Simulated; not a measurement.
# MnPt (P4/mmm): a single-point run

Aim: a sound single-point run of MnPt (P4/mmm). The structure is shown as the input types it.

Method: DFT PBE, spin-orbit coupling, plane waves, PAW.

1 further run of the same task is left out (it didn't finish). Runs told in other sessions of the task aren't counted.

## Step 1: Starting point

The structure is tetragonal, space group P4/mmm (No. 123). The conventional cell has a = 2.912 Å, b = 2.912 Å, c = 3.542 Å, α = 90.00°, β = 90.00°, γ = 90.00°. Mn (site symmetry 4/mmm) has 8 Pt at 2.72 Å and 4 Mn at 2.91 Å in its first shell of neighbours. Pt (site symmetry 4/mmm) has 8 Mn at 2.72 Å and 4 Pt at 2.91 Å in its first shell of neighbours.

Coordinates:

```
Mn Pt
1.0
     2.91208    0.00000    0.00000
     0.00000    2.91208    0.00000
     0.00000    0.00000    3.54228
Mn Pt
1 1
Direct
  0.00000 0.00000 0.00000
  0.50000 0.50000 0.50000
```

## Step 2: Running it

Input file input.yaml:

```yaml
crystal:
  lattice:
    - [2.9120803436, 0.0, 0.0]
    - [0.0, 2.9120803436, 0.0]
    - [0.0, 0.0, 3.542275477]
  atoms:
    - { symbol: Mn, position: [0.0, 0.0, 0.0], spin: 3.5, spin_axis: [0.0, 0.0, 1.0] }
    - { symbol: Pt, position: [0.5, 0.5, 0.5] }
basis:
  ecutwfc: 420
  ecutrho_ratio: 4
kpoints:
  mp_grid: { grid: [12, 12, 10] }
hamiltonian:
  xc: pbe
scf:
  occupations: { method: gaussian, width: 0.05 }
  mixing: { algorithm: anderson, beta: 0.005, ndim: 1 }
  max_iter: 75
output:
  forces: true
  stress: true
magnetization:
  noncollinear: true
  spin_orbit: true
```

Run with:

```console
$ dft run input.yaml --threads 4 --pin off --max-ram 7168MiB --backend cpu --events-out ev --progress --plain --runs-dir out
```

**Question.** How will this run end, and is anything wrong with its input?

This run ends as converged, with warnings (spin hold released, stability check not made, stress scf threshold loose). Its log warns: «output.stress: scf.convergence.dr2_threshold = 1e-7 eV (the SCF's general default) is looser than the 2e-10 eV advised for a printed stress (1e-10 eV for each atom of the ...»

Look at the input: scf.mixing.algorithm is anderson; scf.mixing.beta is 0.005; scf.mixing.ndim is 1. What could go wrong: mixing too weak. The residual crept for many cycles and then fell at once, which so weak a step can't do by itself: the program changed its mixing. Several mixing settings were changed at once, so this run can't tell how much each is to blame.

The test: delete scf.mixing.algorithm, scf.mixing.beta and scf.mixing.ndim (the default then holds).

Run times: of two timed runs behind this (inputs of 2 atoms), the shorter took 82 s of wall time and the longer 1.9 min, on 4 threads of Arm Neoverse V1. The hosts were shared with other jobs. The program was a development build.
